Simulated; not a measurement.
**YbSn3 (AuCu3 type): zero-pressure volume and bulk modulus with revPBE**

What volume and stiffness does revPBE give for YbSn3 (AuCu3 type)?

Computed with an electronic-structure code (DFT revPBE, scalar-relativistic, plane waves, PAW, unless a step's input says otherwise).

**Experimental background.**

“Orientation mapping of YbSn3 single crystals based on Bragg-dip analysis using a delay-line superconducting sensor”, 2023, arxiv:2308.04812 quotes, for a bulk crystal of YbSn3: lattice constant a 4.68 Å.

How close the calculation comes is told below.

### Step 1. Starting point

Symmetry: Pm-3m, No. 221, cubic system. The conventional cell has a = 4.683 Å, b = 4.683 Å, c = 4.683 Å, α = 90.00°, β = 90.00°, γ = 90.00°. Yb (site symmetry m-3m) is surrounded by 12 Sn at 3.31 Å. Sn (site symmetry 4/mmm) is surrounded by 4 Yb at 3.31 Å and 8 Sn at 3.31 Å.

Coordinates:

```xyz
4
Lattice="4.6830 0.0000 0.0000 0.0000 4.6830 0.0000 0.0000 0.0000 4.6830" Properties=species:S:1:pos:R:3 pbc="T T T"
Yb    0.0000    0.0000    0.0000
Sn    0.0000    2.3415    2.3415
Sn    2.3415    2.3415    0.0000
Sn    2.3415    0.0000    2.3415
```

An earlier run on this cell at PBE gave 1.45 GPa at 25.675 Å³/atom (6×6×6 mesh), a metal on this mesh.

### Step 2. At the given cell

Input file input.yaml:

```yaml
crystal:
  lattice:
    - [4.6829987842, 0.0, 0.0]
    - [0.0, 4.6829987842, 0.0]
    - [0.0, 0.0, 4.6829987842]
  atoms:
    - { symbol: Yb, position: [0.0, 0.0, 0.0] }
    - { symbol: Sn, position: [0.0, 0.5, 0.5] }
    - { symbol: Sn, position: [0.5, 0.5, 0.0] }
    - { symbol: Sn, position: [0.5, 0.0, 0.5] }
basis:
  ecutwfc: 420
  ecutrho_ratio: 4
kpoints:
  mp_grid: { grid: [6, 6, 6] }
hamiltonian:
  xc: revpbe
scf:
  occupations: { method: gaussian, width: 0.05 }
output:
  forces: true
  stress: true
  eigenvalues: true
```

Run with:

```bash
$ dft run input.yaml --threads 4 --pin off --max-ram 6144MiB --backend cpu --events-out ev --progress --plain --runs-dir out
```

Standard output, cut to the lines that bear on the results:

```text
Warning: RAYON_NUM_THREADS=4 ignored (pool sized by the plan → 4); use --threads N
[...]
Pseudopotentials: kind: paw
Pseudopotential: Yb, paw, valence charge 24, recommended cutoff 420 eV (normal), Yb.paw
Pseudopotential: Sn, paw, valence charge 14, recommended cutoff 420 eV (normal), Sn.paw
Functional definition: revPBE
[...]
Crystal: 4 atoms, lattice volume = 102.700 Å³
Basis set: ecut = 420 eV, 2007 PW (Γ), exchange–correlation on 64×64×64 points (8 copies of the dense FFT grid, shifted against one another)
Bands: 40, of which v1, the nominal top of the filled ones, is band 33 counted from 1 (32 counted from 0)
Symmetry: 48 space group operations
Space group: Pm-3m (ITA 221), of the structure as read, at distance tolerance 4.7e-5 Å
k-points: 20 of 216
[...]
SCF iter   1: F=—  HF=-31896.124050 eV  |F-HF|=—  |Δ(HF+E_count)|=         —  Δρ=2.47e-3  dr2=5.11e-3  ethr=1.77e-3  ⟨swp⟩=7.5  Hψ=3450  notcnv=0  defer=2
[...]
SCF iter   7: F=-31896.121084 eV  HF=-31896.121084 eV  |F-HF|=2.58e-9  |Δ(HF+E_count)|=   5.33e-9  Δρ=2.57e-6  dr2=5.37e-9  ethr=9.23e-11  ⟨swp⟩=4.8  Hψ=2934  notcnv=0
[...]
SCF converged after 7 iterations
Free energy (F): -31896.121084 eV
[...]
E sigma→0 (E₀):  -31896.118314 eV
Entropy (-TS):   -0.005539 eV (-1.385 meV/atom)
Fermi energy:    12.808855 eV
[...]
--- Forces (eV/Å), atoms counted from 1 ---
  atom   1  Yb    -0.00000000     0.00000000     0.00000000
  atom   2  Sn     0.00000000    -0.00000000     0.00000000
  atom   3  Sn     0.00000000     0.00000000    -0.00000000
  atom   4  Sn    -0.00000000    -0.00000000     0.00000000
[...]
--- Stress (GPa, compression-positive) ---
        2.761686       0.000000       0.000000
        0.000000       2.761686       0.000000
        0.000000       0.000000       2.761686
  P = ⅓ Tr σ = 2.7617 GPa (27.617 kbar)
--- Band table (eV; the first three rows and the last of 20) ---
[...]
```

Run time: 1.8 s. Hardware: 4 threads of Arm Neoverse V2, shared host; peak memory 0.45 GiB.

Read off: volume 25.675 Å³/atom, pressure 2.76 GPa, metallic.

### Step 3. Stepping to 26.148 Å³/atom

input.yaml, as its differences from that of step 2:

```diff
@@ -2,5 +2,5 @@
   lattice:
-    - [4.6829987842, 0.0, 0.0]
-    - [0.0, 4.6829987842, 0.0]
-    - [0.0, 0.0, 4.6829987842]
+    - [4.7115641203, 0.0, 0.0]
+    - [0.0, 4.7115641203, 0.0]
+    - [0.0, 0.0, 4.7115641203]
   atoms:
```

Run with:

```bash
$ dft run input.yaml --threads 4 --pin off --max-ram 6144MiB --backend cpu --events-out ev --progress --plain --runs-dir out
```

Standard output, cut to the lines that bear on the results:

```text
Warning: RAYON_NUM_THREADS=4 ignored (pool sized by the plan → 4); use --threads N
[...]
[... 4 set-up lines as earlier in the session ...]
[...]
Crystal: 4 atoms, lattice volume = 104.591 Å³
Basis set: ecut = 420 eV, 2007 PW (Γ), exchange–correlation on 64×64×64 points (8 copies of the dense FFT grid, shifted against one another)
Bands: 40, of which v1, the nominal top of the filled ones, is band 33 counted from 1 (32 counted from 0)
[... 2 set-up lines as earlier in the session ...]
k-points: 20 of 216
[...]
SCF iter   1: F=—  HF=-31896.151265 eV  |F-HF|=—  |Δ(HF+E_count)|=         —  Δρ=2.34e-3  dr2=4.85e-3  ethr=1.77e-3  ⟨swp⟩=7.4  Hψ=3442  notcnv=0  defer=2
[...]
SCF iter   7: F=-31896.148302 eV  HF=-31896.148302 eV  |F-HF|=4.38e-9  |Δ(HF+E_count)|=   1.03e-8  Δρ=2.22e-6  dr2=4.53e-9  ethr=9.64e-11  ⟨swp⟩=4.8  Hψ=2934  notcnv=0
[...]
SCF converged after 7 iterations
Free energy (F): -31896.148302 eV
[...]
E sigma→0 (E₀):  -31896.145708 eV
Entropy (-TS):   -0.005189 eV (-1.297 meV/atom)
Fermi energy:    12.506746 eV
[...]
--- Forces (eV/Å), atoms counted from 1 ---
  atom   1  Yb    -0.00000000    -0.00000000     0.00000000
  atom   2  Sn     0.00000000     0.00000000    -0.00000000
  atom   3  Sn     0.00000000    -0.00000000     0.00000000
  atom   4  Sn     0.00000000    -0.00000000     0.00000000
[...]
--- Stress (GPa, compression-positive) ---
        1.861675       0.000000       0.000000
        0.000000       1.861675       0.000000
        0.000000       0.000000       1.861675
  P = ⅓ Tr σ = 1.8617 GPa (18.617 kbar)
--- Band table (eV; the first three rows and the last of 20) ---
[...]
```

Wall time 1.8 s (4 threads of Arm Neoverse V2, shared host); peak memory 0.45 GiB.

This gives: volume 26.148 Å³/atom, pressure 1.86 GPa, metallic.

### Step 4. Stepping to 27.304 Å³/atom

input.yaml, as its differences from that of step 3:

```diff
@@ -2,5 +2,5 @@
   lattice:
-    - [4.7115641203, 0.0, 0.0]
-    - [0.0, 4.7115641203, 0.0]
-    - [0.0, 0.0, 4.7115641203]
+    - [4.7800357599, 0.0, 0.0]
+    - [0.0, 4.7800357599, 0.0]
+    - [0.0, 0.0, 4.7800357599]
   atoms:
```

Run with:

```bash
$ dft run input.yaml --threads 4 --pin off --max-ram 6144MiB --backend cpu --events-out ev --progress --plain --runs-dir out
```

Standard output, cut to the lines that bear on the results:

```text
Warning: RAYON_NUM_THREADS=4 ignored (pool sized by the plan → 4); use --threads N
[...]
[... 4 set-up lines as earlier in the session ...]
[...]
Crystal: 4 atoms, lattice volume = 109.218 Å³
Basis set: ecut = 420 eV, 2103 PW (Γ), exchange–correlation on 64×64×64 points (8 copies of the dense FFT grid, shifted against one another)
Bands: 40, of which v1, the nominal top of the filled ones, is band 33 counted from 1 (32 counted from 0)
[... 1 set-up line as earlier in the session ...]
Space group: Pm-3m (ITA 221), of the structure as read, at distance tolerance 4.8e-5 Å
k-points: 20 of 216
[...]
SCF iter   1: F=—  HF=-31896.175638 eV  |F-HF|=—  |Δ(HF+E_count)|=         —  Δρ=2.34e-3  dr2=5.10e-3  ethr=1.77e-3  ⟨swp⟩=7.3  Hψ=3414  notcnv=0  defer=2
[...]
SCF iter   7: F=-31896.171960 eV  HF=-31896.171960 eV  |F-HF|=3.64e-11  |Δ(HF+E_count)|=   7.99e-9  Δρ=1.90e-6  dr2=3.36e-9  ethr=9.31e-11  ⟨swp⟩=4.8  Hψ=2899  notcnv=0
[...]
SCF converged after 7 iterations
Free energy (F): -31896.171960 eV
[...]
E sigma→0 (E₀):  -31896.170348 eV
Entropy (-TS):   -0.003225 eV (-0.806 meV/atom)
Fermi energy:    11.786446 eV
[...]
--- Forces (eV/Å), atoms counted from 1 ---
  atom   1  Yb     0.00000000     0.00000000     0.00000000
  atom   2  Sn     0.00000000    -0.00000000     0.00000000
  atom   3  Sn     0.00000000    -0.00000000     0.00000000
  atom   4  Sn     0.00000000    -0.00000000     0.00000000
[...]
--- Stress (GPa, compression-positive) ---
       -0.197978      -0.000000       0.000000
        0.000000      -0.197978       0.000000
        0.000000       0.000000      -0.197978
  P = ⅓ Tr σ = -0.1980 GPa (-1.980 kbar)
--- Band table (eV; the first three rows and the last of 20) ---
[...]
```

Run time: 1.4 s. Hardware: 4 threads of Arm Neoverse V2, shared host; peak memory 0.46 GiB.

In short: volume 27.304 Å³/atom, pressure -0.20 GPa, no gap.

### Step 5. Stepping to 27.181 Å³/atom

input.yaml, as its differences from that of step 4:

```diff
@@ -2,5 +2,5 @@
   lattice:
-    - [4.7800357599, 0.0, 0.0]
-    - [0.0, 4.7800357599, 0.0]
-    - [0.0, 0.0, 4.7800357599]
+    - [4.772796979, 0.0, 0.0]
+    - [0.0, 4.772796979, 0.0]
+    - [0.0, 0.0, 4.772796979]
   atoms:
```

Run with:

```bash
$ dft run input.yaml --threads 4 --pin off --max-ram 6144MiB --backend cpu --events-out ev --progress --plain --runs-dir out
```

Standard output, cut to the lines that bear on the results:

```text
Warning: RAYON_NUM_THREADS=4 ignored (pool sized by the plan → 4); use --threads N
[...]
[... 4 set-up lines as earlier in the session ...]
[...]
Crystal: 4 atoms, lattice volume = 108.722 Å³
Basis set: ecut = 420 eV, 2103 PW (Γ), exchange–correlation on 64×64×64 points (8 copies of the dense FFT grid, shifted against one another)
Bands: 40, of which v1, the nominal top of the filled ones, is band 33 counted from 1 (32 counted from 0)
[... 2 set-up lines as earlier in the session ...]
k-points: 20 of 216
[...]
SCF iter   1: F=—  HF=-31896.175835 eV  |F-HF|=—  |Δ(HF+E_count)|=         —  Δρ=2.31e-3  dr2=4.99e-3  ethr=1.77e-3  ⟨swp⟩=7.4  Hψ=3388  notcnv=0  defer=2
[...]
SCF iter   7: F=-31896.172246 eV  HF=-31896.172246 eV  |F-HF|=8.51e-10  |Δ(HF+E_count)|=   8.25e-9  Δρ=1.96e-6  dr2=3.58e-9  ethr=9.10e-11  ⟨swp⟩=4.7  Hψ=2883  notcnv=0
[...]
SCF converged after 7 iterations
Free energy (F): -31896.172246 eV
[...]
E sigma→0 (E₀):  -31896.170620 eV
Entropy (-TS):   -0.003252 eV (-0.813 meV/atom)
Fermi energy:    11.861227 eV
[...]
--- Forces (eV/Å), atoms counted from 1 ---
  atom   1  Yb    -0.00000000    -0.00000000     0.00000000
  atom   2  Sn     0.00000000    -0.00000000    -0.00000000
  atom   3  Sn     0.00000000     0.00000000     0.00000000
  atom   4  Sn     0.00000000    -0.00000000    -0.00000000
[...]
--- Stress (GPa, compression-positive) ---
        0.011343       0.000000       0.000000
        0.000000       0.011343       0.000000
        0.000000       0.000000       0.011343
  P = ⅓ Tr σ = 0.0113 GPa (0.113 kbar)
--- Band table (eV; the first three rows and the last of 20) ---
[...]
```

It took 1.4 s on 4 threads of Arm Neoverse V2, shared host; peak memory 0.46 GiB.

This gives: volume 27.181 Å³/atom, pressure 0.01 GPa, no gap.

### Step 6. Volume × 0.98 of the new zero

input.yaml, as its differences from that of step 5:

```diff
@@ -2,5 +2,5 @@
   lattice:
-    - [4.772796979, 0.0, 0.0]
-    - [0.0, 4.772796979, 0.0]
-    - [0.0, 0.0, 4.772796979]
+    - [4.7407638193, 0.0, 0.0]
+    - [0.0, 4.7407638193, 0.0]
+    - [0.0, 0.0, 4.7407638193]
   atoms:
```

Run with:

```bash
$ dft run input.yaml --threads 4 --pin off --max-ram 6144MiB --backend cpu --events-out ev --progress --plain --runs-dir out
```

Standard output, cut to the lines that bear on the results:

```text
Warning: RAYON_NUM_THREADS=4 ignored (pool sized by the plan → 4); use --threads N
[...]
[... 4 set-up lines as earlier in the session ...]
[...]
Crystal: 4 atoms, lattice volume = 106.548 Å³
Basis set: ecut = 420 eV, 2103 PW (Γ), exchange–correlation on 64×64×64 points (8 copies of the dense FFT grid, shifted against one another)
Bands: 40, of which v1, the nominal top of the filled ones, is band 33 counted from 1 (32 counted from 0)
[... 2 set-up lines as earlier in the session ...]
k-points: 20 of 216
[...]
SCF iter   1: F=—  HF=-31896.168914 eV  |F-HF|=—  |Δ(HF+E_count)|=         —  Δρ=2.24e-3  dr2=4.69e-3  ethr=1.77e-3  ⟨swp⟩=6.7  Hψ=3345  notcnv=0  defer=4
[...]
SCF iter   9: F=-31896.165633 eV  HF=-31896.165633 eV  |F-HF|=3.51e-9  |Δ(HF+E_count)|=   1.28e-8  Δρ=1.81e-6  dr2=4.75e-9  ethr=8.33e-11  ⟨swp⟩=4.5  Hψ=2856  notcnv=0
[...]
SCF converged after 9 iterations
Free energy (F): -31896.165633 eV
[...]
E sigma→0 (E₀):  -31896.163692 eV
Entropy (-TS):   -0.003883 eV (-0.971 meV/atom)
Fermi energy:    12.197379 eV
[...]
--- Forces (eV/Å), atoms counted from 1 ---
  atom   1  Yb    -0.00000000     0.00000000    -0.00000000
  atom   2  Sn     0.00000000    -0.00000000    -0.00000000
  atom   3  Sn     0.00000000     0.00000000     0.00000000
  atom   4  Sn    -0.00000000    -0.00000000    -0.00000000
[...]
--- Stress (GPa, compression-positive) ---
        0.975291       0.000000       0.000000
       -0.000000       0.975291       0.000000
        0.000000       0.000000       0.975291
  P = ⅓ Tr σ = 0.9753 GPa (9.753 kbar)
--- Band table (eV; the first three rows and the last of 20) ---
[...]
```

Run time: 1.6 s. Hardware: 4 threads of Arm Neoverse V2, shared host; peak memory 0.46 GiB.

Read off: volume 26.637 Å³/atom, pressure 0.98 GPa, metallic.

### Step 7. Volume × 1.02 of the new zero

input.yaml, as its differences from that of step 6:

```diff
@@ -2,5 +2,5 @@
   lattice:
-    - [4.7407638193, 0.0, 0.0]
-    - [0.0, 4.7407638193, 0.0]
-    - [0.0, 0.0, 4.7407638193]
+    - [4.8044058272, 0.0, 0.0]
+    - [0.0, 4.8044058272, 0.0]
+    - [0.0, 0.0, 4.8044058272]
   atoms:
```

Run with:

```bash
$ dft run input.yaml --threads 4 --pin off --max-ram 6144MiB --backend cpu --events-out ev --progress --plain --runs-dir out
```

Standard output, cut to the lines that bear on the results:

```text
Warning: RAYON_NUM_THREADS=4 ignored (pool sized by the plan → 4); use --threads N
[...]
[... 4 set-up lines as earlier in the session ...]
[...]
Crystal: 4 atoms, lattice volume = 110.897 Å³
Basis set: ecut = 420 eV, 2109 PW (Γ), exchange–correlation on 72×72×72 points (8 copies of the dense FFT grid, shifted against one another)
Bands: 40, of which v1, the nominal top of the filled ones, is band 33 counted from 1 (32 counted from 0)
[... 2 set-up lines as earlier in the session ...]
k-points: 20 of 216
[...]
SCF iter   1: F=—  HF=-31896.170048 eV  |F-HF|=—  |Δ(HF+E_count)|=         —  Δρ=2.44e-3  dr2=5.58e-3  ethr=1.77e-3  ⟨swp⟩=7.0  Hψ=3391  notcnv=0  defer=1
[...]
SCF iter   7: F=-31896.166307 eV  HF=-31896.166307 eV  |F-HF|=9.02e-9  |Δ(HF+E_count)|=   4.69e-9  Δρ=2.57e-6  dr2=6.36e-9  ethr=1.34e-10  ⟨swp⟩=4.8  Hψ=2923  notcnv=0
[...]
SCF converged after 7 iterations
Free energy (F): -31896.166307 eV
[...]
E sigma→0 (E₀):  -31896.164644 eV
Entropy (-TS):   -0.003325 eV (-0.831 meV/atom)
Fermi energy:    11.538680 eV
[...]
--- Forces (eV/Å), atoms counted from 1 ---
  atom   1  Yb    -0.00000000     0.00000000    -0.00000000
  atom   2  Sn     0.00000000    -0.00000000     0.00000000
  atom   3  Sn     0.00000000    -0.00000000     0.00000000
  atom   4  Sn    -0.00000000    -0.00000000     0.00000000
[...]
--- Stress (GPa, compression-positive) ---
       -0.869292      -0.000000      -0.000000
       -0.000000      -0.869292       0.000000
       -0.000000       0.000000      -0.869292
  P = ⅓ Tr σ = -0.8693 GPa (-8.693 kbar)
--- Band table (eV; the first three rows and the last of 20) ---
[...]
```

Run time: 1.6 s. Hardware: 4 threads of Arm Neoverse V2, shared host; peak memory 0.47 GiB.

In short: volume 27.724 Å³/atom, pressure -0.87 GPa, no gap.

### Step 8. Volume × 0.96 of the new zero

input.yaml, as its differences from that of step 7:

```diff
@@ -2,5 +2,5 @@
   lattice:
-    - [4.8044058272, 0.0, 0.0]
-    - [0.0, 4.8044058272, 0.0]
-    - [0.0, 0.0, 4.8044058272]
+    - [4.7082918152, 0.0, 0.0]
+    - [0.0, 4.7082918152, 0.0]
+    - [0.0, 0.0, 4.7082918152]
   atoms:
```

Run with:

```bash
$ dft run input.yaml --threads 4 --pin off --max-ram 6144MiB --backend cpu --events-out ev --progress --plain --runs-dir out
```

Standard output, cut to the lines that bear on the results:

```text
Warning: RAYON_NUM_THREADS=4 ignored (pool sized by the plan → 4); use --threads N
[...]
[... 4 set-up lines as earlier in the session ...]
[...]
Crystal: 4 atoms, lattice volume = 104.373 Å³
Basis set: ecut = 420 eV, 2007 PW (Γ), exchange–correlation on 64×64×64 points (8 copies of the dense FFT grid, shifted against one another)
Bands: 40, of which v1, the nominal top of the filled ones, is band 33 counted from 1 (32 counted from 0)
[... 2 set-up lines as earlier in the session ...]
k-points: 20 of 216
[...]
SCF iter   1: F=—  HF=-31896.148706 eV  |F-HF|=—  |Δ(HF+E_count)|=         —  Δρ=2.30e-3  dr2=4.74e-3  ethr=1.77e-3  ⟨swp⟩=7.3  Hψ=3433  notcnv=0  defer=3
[...]
SCF iter   7: F=-31896.145709 eV  HF=-31896.145709 eV  |F-HF|=1.86e-9  |Δ(HF+E_count)|=   3.69e-9  Δρ=2.19e-6  dr2=4.22e-9  ethr=9.16e-11  ⟨swp⟩=4.8  Hψ=2888  notcnv=0
[...]
SCF converged after 7 iterations
Free energy (F): -31896.145709 eV
[...]
E sigma→0 (E₀):  -31896.143056 eV
Entropy (-TS):   -0.005307 eV (-1.327 meV/atom)
Fermi energy:    12.541396 eV
[...]
--- Forces (eV/Å), atoms counted from 1 ---
  atom   1  Yb     0.00000000    -0.00000000    -0.00000000
  atom   2  Sn     0.00000000     0.00000000     0.00000000
  atom   3  Sn     0.00000000    -0.00000000     0.00000000
  atom   4  Sn     0.00000000    -0.00000000     0.00000000
[...]
--- Stress (GPa, compression-positive) ---
        1.961153       0.000000       0.000000
        0.000000       1.961153       0.000000
        0.000000       0.000000       1.961153
  P = ⅓ Tr σ = 1.9612 GPa (19.612 kbar)
--- Band table (eV; the first three rows and the last of 20) ---
[...]
```

Wall time 1.3 s (4 threads of Arm Neoverse V2, shared host); peak memory 0.45 GiB.

Result: volume 26.093 Å³/atom, pressure 1.96 GPa, a metal on this mesh.

### Step 9. Volume × 1.04 of the new zero

input.yaml, as its differences from that of step 8:

```diff
@@ -2,5 +2,5 @@
   lattice:
-    - [4.7082918152, 0.0, 0.0]
-    - [0.0, 4.7082918152, 0.0]
-    - [0.0, 0.0, 4.7082918152]
+    - [4.8356041418, 0.0, 0.0]
+    - [0.0, 4.8356041418, 0.0]
+    - [0.0, 0.0, 4.8356041418]
   atoms:
```

Run with:

```bash
$ dft run input.yaml --threads 4 --pin off --max-ram 6144MiB --backend cpu --events-out ev --progress --plain --runs-dir out
```

Standard output, cut to the lines that bear on the results:

```text
Warning: RAYON_NUM_THREADS=4 ignored (pool sized by the plan → 4); use --threads N
[...]
[... 4 set-up lines as earlier in the session ...]
[...]
Crystal: 4 atoms, lattice volume = 113.071 Å³
Basis set: ecut = 420 eV, 2205 PW (Γ), exchange–correlation on 72×72×72 points (8 copies of the dense FFT grid, shifted against one another)
Bands: 40, of which v1, the nominal top of the filled ones, is band 33 counted from 1 (32 counted from 0)
[... 2 set-up lines as earlier in the session ...]
k-points: 20 of 216
[...]
SCF iter   1: F=—  HF=-31896.153194 eV  |F-HF|=—  |Δ(HF+E_count)|=         —  Δρ=2.58e-3  dr2=6.38e-3  ethr=1.77e-3  ⟨swp⟩=6.9  Hψ=3343  notcnv=0  defer=1
[...]
SCF iter   7: F=-31896.149177 eV  HF=-31896.149177 eV  |F-HF|=9.75e-10  |Δ(HF+E_count)|=   5.82e-9  Δρ=1.98e-6  dr2=3.73e-9  ethr=1.33e-10  ⟨swp⟩=5.2  Hψ=3050  notcnv=0
[...]
SCF converged after 7 iterations
Free energy (F): -31896.149177 eV
[...]
E sigma→0 (E₀):  -31896.147272 eV
Entropy (-TS):   -0.003811 eV (-0.953 meV/atom)
Fermi energy:    11.231265 eV
[...]
--- Forces (eV/Å), atoms counted from 1 ---
  atom   1  Yb    -0.00000000    -0.00000000    -0.00000000
  atom   2  Sn     0.00000000     0.00000000    -0.00000000
  atom   3  Sn     0.00000000    -0.00000000     0.00000000
  atom   4  Sn     0.00000000    -0.00000000    -0.00000000
[...]
--- Stress (GPa, compression-positive) ---
       -1.645696      -0.000000       0.000000
       -0.000000      -1.645696       0.000000
       -0.000000       0.000000      -1.645696
  P = ⅓ Tr σ = -1.6457 GPa (-16.457 kbar)
--- Band table (eV; the first three rows and the last of 20) ---
[...]
```

It took 1.6 s on 4 threads of Arm Neoverse V2, shared host; peak memory 0.47 GiB.

In short: volume 28.268 Å³/atom, pressure -1.65 GPa, no gap.

### Step 10. Energy and pressure against volume

Energies have the smearing extrapolated to zero and count from the lowest point.

```tsv
volume (Å³/atom)	energy (meV/atom)	pressure (GPa)
26.093	6.89	1.96
26.637	1.73	0.98
27.181	0.00	0.01
27.724	1.49	-0.87
28.268	5.84	-1.65
```

volume (Å³/atom), energy (meV/atom) and a bar:
```
    26.09        6.9 ##############################
    26.64        1.7 ########
    27.18        0.0 
    27.72        1.5 #######
    28.27        5.8 #########################
```

### Step 11. Results

| quantity | value |
| --- | --- |
| V0 | 27.193 Å³/atom |
| B0 | 47 GPa |
| gap on the mesh | none (metal) |
| time in all | 12 s |

revPBE puts the minimum at 27.19 Å³/atom, +5.9 % from the cell given, which stood at 1.5 GPa under PBE, with a bulk modulus of 47 GPa. Against the measured lattice constant a of YbSn3, 4.68 Å (quoted in “Orientation mapping of YbSn3 single crystals based on Bragg-dip analysis using a delay-line superconducting sensor”, 2023, arxiv:2308.04812), the calculated 4.773 Å is off by +2.0 %. The calculation is for 0 K without zero-point motion. The PAW datasets were made for PBE. Spin polarisation wasn't allowed in this run. Spin–orbit coupling is left out, though the cell holds Yb; it can open a gap where p bands cross. No U acts on the 4f shell, so its levels can lie too near the Fermi level. Spin–orbit coupling is left out, though the cell holds Yb; it splits the 4f levels.
